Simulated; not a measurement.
# Li3N: how the settings move a single-point run

Aim: see which settings change the result for Li3N, by how much, and at what cost.

Computed with an electronic-structure code (reference: DFT, PBE, all-electron LAPW, non-relativistic, unless a step's input says otherwise).

### 1 Starting point

The structure is hexagonal, space group P6/mmm (No. 191). Conventional cell: a = 3.677 Å, b = 3.677 Å, c = 3.880 Å, α = 90.00°, β = 90.00°, γ = 120.00°. Li (site symmetry 6/mmm) has 2 N at 1.94 Å as nearest neighbours. Li (site symmetry -6m2) has 3 Li at 2.12 Å and 3 N at 2.12 Å as nearest neighbours. N (site symmetry 6/mmm) is surrounded by 8 Li at 1.94 to 2.12 Å.

Coordinates:

```
Li N
1.0
     3.67679    0.00000    0.00000
    -1.83840    3.18419    0.00000
     0.00000    0.00000    3.88047
Li N
3 1
Cartesian
  0.0000 0.0000 1.9402
  0.0000 2.1228 0.0000
  1.8384 1.0614 0.0000
  0.0000 0.0000 0.0000
```

### 2 Reference

File input.yaml:

```yaml
crystal:
  lattice:
    - [3.67679, 0.0, 0.0]
    - [-1.838395, 3.1841935444, 0.0]
    - [0.0, 0.0, 3.88047]
  atoms:
    - { symbol: Li, position: [0.0, 0.0, 0.5] }
    - { symbol: Li, position: [0.3333333333, 0.6666666667, 0.0] }
    - { symbol: Li, position: [0.6666666667, 0.3333333333, 0.0] }
    - { symbol: "N", position: [0.0, 0.0, 0.0] }
kpoints:
  mp_grid: { grid: [9, 9, 8] }
  band_path:
    path:
      - [0.0, 0.0, 0.0]
      - [0.5, 0.0, 0.0]
      - [0.3333333333, 0.3333333333, 0.0]
      - [0.0, 0.0, 0.0]
      - [0.0, 0.0, 0.5]
      - [0.5, 0.0, 0.5]
      - [0.3333333333, 0.3333333333, 0.5]
      - [0.0, 0.0, 0.5]
      - [0.5, 0.0, 0.5]
    npoints: 5
scf:
  occupations: { method: fermi_dirac, width: 0.03 }
hamiltonian:
  xc: pbe
  pseudopotentials:
    kind: all_electron
    lapw: { basis_error: 0.0005 }
    relativity: none
output:
  forces: true
  stress: true
  eigenvalues: true
```

Run with:

```
$ dft run input.yaml --threads 1 --pin off --max-ram 4096MiB --backend cpu --events-out ev --progress --plain --runs-dir out
```

Excerpt of the output:

```text
[...]
Basis set: ecut = 311.57282940954883 eV, 575 PW (Γ), exchange–correlation at level 2
[...]
k-points: 60 of 648
[...]
SCF iter   1: F=—  HF=-2108.847438 eV  |F-HF|=—  |Δ(HF+E_count)|=         —  Δρ=1.07e-1  dr2=1.08e1  ethr=6.77e-2  ⟨swp⟩=2.0  Hψ=4819  notcnv=0
preconditioner: auto → none  [insulator: Δε(μ)=4.701 eV  Ē_g=12.673 eV  σ=0.030 eV  W_gap=1.00  n_scr=8 (ndim 8)  ℏωp=15.6 eV  f_vac=0.000  D(μ)=0.00/eV (n_scr^D=0)  ε∞_Penn≈2.5]
SCF iter   2: F=—  HF=-2107.755157 eV  |F-HF|=—  |Δ(HF+E_count)|=    1.09e0  Δρ=9.33e-2  dr2=6.08e0  ethr=6.77e-2  ⟨swp⟩=3.0  Hψ=2367  notcnv=0
[...]
SCF iter   7: F=—  HF=-2104.780074 eV  |F-HF|=—  |Δ(HF+E_count)|=   3.59e-5  Δρ=1.59e-5  dr2=2.43e-7  ethr=8.70e-7  ⟨swp⟩=2.5  Hψ=1972  notcnv=0
SCF iter   8: F=-2104.780074 eV  HF=-2104.780074 eV  |F-HF|=4.15e-9  |Δ(HF+E_count)|=   2.93e-7  Δρ=3.02e-6  dr2=1.12e-8  ethr=1.52e-9  ⟨swp⟩=3.0  Hψ=2068  notcnv=0
[...]
SCF converged after 8 iterations
Free energy (F): -2104.780074 eV
[...]
E sigma→0 (E₀):  -2104.780074 eV
Fermi energy:    2.660244 eV
[...]
  P = ⅓ Tr σ = -1.3787 GPa (-13.787 kbar)
[...]
```

It took 11 s on 1 thread of Arm Neoverse V2, shared host; peak memory 0.33 GiB.

### 3 Variant: symmetry.detect false, dispersion d3bjatm

input.yaml, as its differences from that of step 2:

```diff
@@ -10,2 +10,3 @@
     - { symbol: "N", position: [0.0, 0.0, 0.0] }
+  symmetry: { detect: false }
 kpoints:
@@ -32,2 +33,3 @@
     relativity: none
+  dispersion: d3bjatm
 output:
```

Run with:

```
$ dft run input.yaml --threads 1 --pin off --max-ram 4096MiB --backend cpu --events-out ev --progress --plain --runs-dir out
```

What it wrote:

```text
LAPW: plane waves up to 9.043 Å⁻¹, error target 5.0e-4 eV per atom; Li in spheres of 0.896 Å, 3 of its electrons in bands, Dirac shells []; N in spheres of 1.045 Å, 7 of its electrons in bands, Dirac shells []
Engine: dft
Pseudopotentials: kind: all_electron
Pseudopotential: Li, LAPW, valence charge 3, Schrödinger's equation, point nucleus
Pseudopotential: N, LAPW, valence charge 7, Schrödinger's equation, point nucleus
Functional definition: PBE
  parameter kappa = 0.804
  parameter beta = 0.06672455060314922
  exchange = pbe_x(kappa = kappa, mu = beta*pi^2/3)
  correlation = pbe_c(beta = beta)
Crystal: 4 atoms, lattice volume = 45.431 Å³
Basis set: ecut = 311.57282940954883 eV, 575 PW (Γ), exchange–correlation at level 2
Bands: 12, of which v1, the nominal top of the filled ones, is band 8 counted from 1 (7 counted from 0)
Symmetry: 1 space group operations
k-points: 325 of 648 (time reversal used)
Non-local potential: Li, projectors of the file, none
Non-local potential: N, projectors of the file, none
Initial density: superposition of atomic densities (chi_scale 0.1, normalization cell, long waves kept (reshape's long-wave potential 0.01 eV rms))
Initial wavefunctions: plane waves of lowest kinetic energy (no species holds an atomic orbital)
Functional: x = pbe(κ = 0.804, μ = 0.2195149727645171), c = pbe(β = 0.06672455060314922)
iter 1 solved again at ethr=6.77e-2 eV; its pass at ethr=1.00e-1 eV (dr2=1.08e1 eV) is discarded
SCF iter   1: F=—  HF=-2109.699628 eV  |F-HF|=—  |Δ(HF+E_count)|=         —  Δρ=1.07e-1  dr2=1.08e1  ethr=6.77e-2  ⟨swp⟩=2.0  Hψ=26146  notcnv=0
preconditioner: auto → none  [insulator: Δε(μ)=4.701 eV  Ē_g=12.673 eV  σ=0.030 eV  W_gap=1.00  n_scr=8 (ndim 8)  ℏωp=15.6 eV  f_vac=0.000  D(μ)=0.00/eV (n_scr^D=0)  ε∞_Penn≈2.5]
SCF iter   2: F=—  HF=-2108.607248 eV  |F-HF|=—  |Δ(HF+E_count)|=    1.09e0  Δρ=9.33e-2  dr2=6.08e0  ethr=6.77e-2  ⟨swp⟩=3.0  Hψ=12913  notcnv=0
iter 3 solved again at ethr=2.76e-3 eV; its pass at ethr=3.80e-2 eV (dr2=4.41e-1 eV) is discarded
SCF iter   3: F=—  HF=-2105.738486 eV  |F-HF|=—  |Δ(HF+E_count)|=    2.87e0  Δρ=1.95e-2  dr2=4.43e-1  ethr=2.76e-3  ⟨swp⟩=2.0  Hψ=20906  notcnv=0
SCF iter   4: F=—  HF=-2105.716525 eV  |F-HF|=—  |Δ(HF+E_count)|=         —  Δρ=1.79e-2  dr2=2.92e-1  ethr=2.76e-3  ⟨swp⟩=2.9  Hψ=12448  notcnv=0
the basis was enlarged: its passes take 424.3 KiB over the memory plan, 1 of 1 planned eigensolver slots
SCF iter   5: F=—  HF=-2105.635161 eV  |F-HF|=—  |Δ(HF+E_count)|=   8.14e-2  Δρ=3.46e-3  dr2=1.33e-2  ethr=1.82e-3  ⟨swp⟩=2.0  Hψ=11380  notcnv=0
SCF iter   6: F=—  HF=-2105.632297 eV  |F-HF|=—  |Δ(HF+E_count)|=   2.86e-3  Δρ=3.83e-4  dr2=1.39e-4  ethr=8.34e-5  ⟨swp⟩=2.2  Hψ=11680  notcnv=0
SCF iter   7: F=—  HF=-2105.632262 eV  |F-HF|=—  |Δ(HF+E_count)|=   3.59e-5  Δρ=1.63e-5  dr2=2.61e-7  ethr=8.68e-7  ⟨swp⟩=2.4  Hψ=10619  notcnv=0
SCF iter   8: F=-2105.632262 eV  HF=-2105.632262 eV  |F-HF|=4.31e-9  |Δ(HF+E_count)|=   2.89e-7  Δρ=3.03e-6  dr2=1.13e-8  ethr=1.63e-9  ⟨swp⟩=3.0  Hψ=11222  notcnv=0
SCF 1 converged in 8 iterations: F = -2105.632262 eV  dr2 = 1.13e-8
NSCF: frozen V_eff on 41 k-points
SCF converged after 8 iterations
Free energy (F): -2105.632262 eV
Harris-Foulkes:  -2105.632262 eV  (|F-HF|=4.31e-9)
Internal energy: -2105.632262 eV  (E = F + TS)
E sigma→0 (E₀):  -2105.632262 eV
Fermi energy:    2.660245 eV
--- Per-component energies (eV) ---
  E_band       = -1009.550643
  E_kinetic    = 2093.003719
  E_xc         = -342.067884
  E_electrostatic = -3855.715908  (all electrons and nuclei)
  E_disp       = -0.852188  (pairwise vdW)
  E_smearing   = -0.000000  (= −TS)
  E_closure    = 0.000000  (closes the sum)
  E_atoms      = -2089.157242  (free atoms, spherical and without spin; not in F)
  Σ components = -2105.632262   (vs F -2105.632262, Δ=0.00e0)
  Basis errors (estimates in eV, not in F): energy 2.1e-4 per atom: plane waves 1.9e-4 (1.2e-4 summed), levels above the bands 6.7e-114, relativity 0.0e0, radial functions 2.0e-5, core shells 0.0e0; eigenvalues (radial functions only) 1.7e-6; not estimated: angular momenta, meshes, grids; target (lapw.basis_error) 5.0e-4; muffin-tin radii Li 0.896 Å, N 1.045 Å
--- Forces (eV/Å), atoms counted from 1 ---
  atom   1  Li     0.00000000    -0.00000000     0.00000000
  atom   2  Li     0.00000030     0.00000015    -0.00000006
  atom   3  Li    -0.00000030    -0.00000015     0.00000006
  atom   4  N      0.00000000    -0.00000000    -0.00000000
  max |Σ_I F_I| component: 2.96e-13 eV/Å
--- Stress (GPa, compression-positive) ---
       -4.618643      -0.000002       0.000001
       -0.000002      -4.618637      -0.000000
        0.000001      -0.000000      -3.665928
  P = ⅓ Tr σ = -4.3011 GPa (-43.011 kbar)
--- Band table (eV; the first three rows and the last of 325) ---
  k-point 0: bands = ["-371.9916", "-42.4326", "-42.1190", "-41.8877", "-9.2842", "0.6521", "1.9233", "1.9233", "3.1507", "9.2957", "9.2957", "10.3009"]
  k-point 1: bands = ["-371.9916", "-42.4323", "-42.1190", "-41.8879", "-9.2924", "0.3916", "1.9524", "1.9524", "3.5944", "9.3911", "9.3911", "10.0859"]
  k-point 2: bands = ["-371.9916", "-42.4315", "-42.1189", "-41.8883", "-9.3122", "-0.0549", "2.0243", "2.0243", "4.5458", "9.5691", "9.6480", "9.6480"]
  k-point 324: bands = ["-371.9916", "-42.3411", "-42.2075", "-41.8877", "-9.1995", "0.0948", "0.9470", "1.3312", "5.5442", "7.4834", "9.8007", "10.7771"]
```

It took 77 s on 1 thread of Arm Neoverse V2, shared host; peak memory 0.72 GiB.

The energy moves by -213.0 meV/atom, nearly all of it the dispersion term itself (-213.0 meV/atom); that offset belongs to the model and is no gain or loss of stability; the pressure goes from -1.4 to -4.3 GPa.

### 4 Side by side

| run | ending | energy change | pressure (GPa) | gap (eV) | force (eV/Å) | cycles | time |
| --- | --- | --- | --- | --- | --- | --- | --- |
| reference | converged | 0 | -1.4 | 1.02 | 0.00 | 8 | 11 s |
| 1: symmetry.detect false, dispersion d3bjatm | converged | -213.0 meV/atom (with the dispersion term) | -4.3 | 1.02 | 0.00 | 8 | 77 s |

Residual by cycle in the longest SCF loop of each run; runs are numbered as in the table. The quantity is the density residual dr2, in eV.

| cycle | reference | run 1 |
| --- | --- | --- |
| 1 | 10.8 | 10.8 |
| 2 | 6.08 | 6.08 |
| 3 | 0.443 | 0.443 |
| 4 | 0.292 | 0.292 |
| 5 | 0.0133 | 0.0133 |
| 6 | 1.4e-4 | 1.4e-4 |
| 7 | 2.4e-7 | 2.6e-7 |
| 8 | 1.1e-8 | 1.1e-8 |

What this shows: The energy moves by -213.0 meV/atom, nearly all of it the dispersion term itself (-213.0 meV/atom); that offset belongs to the model and is no gain or loss of stability; the pressure goes from -1.4 to -4.3 GPa.
